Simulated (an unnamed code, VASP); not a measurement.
## Two plane-wave programs on GaSe

The input INCAR:

```
SYSTEM = GaSe
PREC = Accurate
ENCUT = 520
EDIFF = 1E-6
ISMEAR = 0
SIGMA = 0.02
LREAL = .False.
LASPH = .True.
NELM = 100
ALGO = Fast
ISIF = 2
LWAVE = .False.
LCHARG = .False.
GGA = PS
NBANDS = 27
```

KPOINTS

```
regular mesh
0
Gamma
  9 9 9
  0 0 0
```

File POSCAR:

```
GaSe
1.0
    1.9469110266      1.1240496053      8.8500670963
   -1.9469110266      1.1240496053      8.8500670963
    0.0000000000     -2.2480992106      8.8500670963
Ga Se
2 2
Direct
    0.9459405033      0.9459405033      0.9459405033
    0.0367132851      0.0367132851      0.0367132851
    0.2447128119      0.2447128119      0.2447128119
    0.4386333997      0.4386333997      0.4386333997
```

Input for the unnamed code:

```yaml
crystal:
  lattice:
    - [1.9469110266, 1.1240496053, 8.8500670963]
    - [-1.9469110266, 1.1240496053, 8.8500670963]
    - [0.0, -2.2480992106, 8.8500670963]
  atoms:
    - { symbol: Ga, position: [0.9459405033, 0.9459405033, 0.9459405033] }
    - { symbol: Ga, position: [0.0367132851, 0.0367132851, 0.0367132851] }
    - { symbol: Se, position: [0.2447128119, 0.2447128119, 0.2447128119] }
    - { symbol: Se, position: [0.4386333997, 0.4386333997, 0.4386333997] }
basis:
  ecutwfc: 420
kpoints:
  mp_grid: { grid: [9, 9, 9] }
hamiltonian:
  xc: pbesol
scf:
  occupations: { method: gaussian, width: 0.02 }
output:
  forces: true
  stress: true
  eigenvalues: true
  populations: true
```

Alike in both runs: task single point; functional PBEsol; k mesh 9 × 9 × 9; occupations gaussian, width 0.02 eV; no spin polarisation.

```csv
,VASP,unnamed code
version,VASP 6.6.1,unnamed code
potentials or method,"VASP PAW PBE potentials, release 64 (Ga_d, Se)","scalar-relativistic, plane waves, PAW"
plane-wave cutoff (eV),520,420
valence electrons in the cell,38,58
```

The unnamed code gave:

| Property | Result |
| --- | --- |
| gap on the k mesh at the Fermi level (eV) | none |
| pressure (GPa) | -4.4 |
| largest component of the traceless stress (GPa) | 2.17 |
| rms of the force components (eV/Å) | 1.476 |

Problem. Estimate VASP's values.

Solution. gap on the k mesh at the Fermi level (eV): none; pressure (GPa): -4.4; largest component of the traceless stress (GPa): 2.18; rms of the force components (eV/Å): 1.473.

Atom by atom the forces differ by 0.006 eV/Å (rms over components). A gap of «none» marks a metal or a gap that the smearing closes. The two sets of potentials don't hold the same shells in valence.

Caveats: the PAW data sets were made with another functional, which shifts forces and pressure a little (VASP).

Cost of the runs:

- unnamed code: 50 s of wall time on 1 thread (processor not recorded), started by `dft run input.yaml --threads 1 --pin off --max-ram 1331MiB --backend cpu --events-out ev --progress --plain --runs-dir out`.

Each time is that of a single run on a shared host, so it is rough. A run may also have computed things that aren't shown. The unnamed code was a development build.
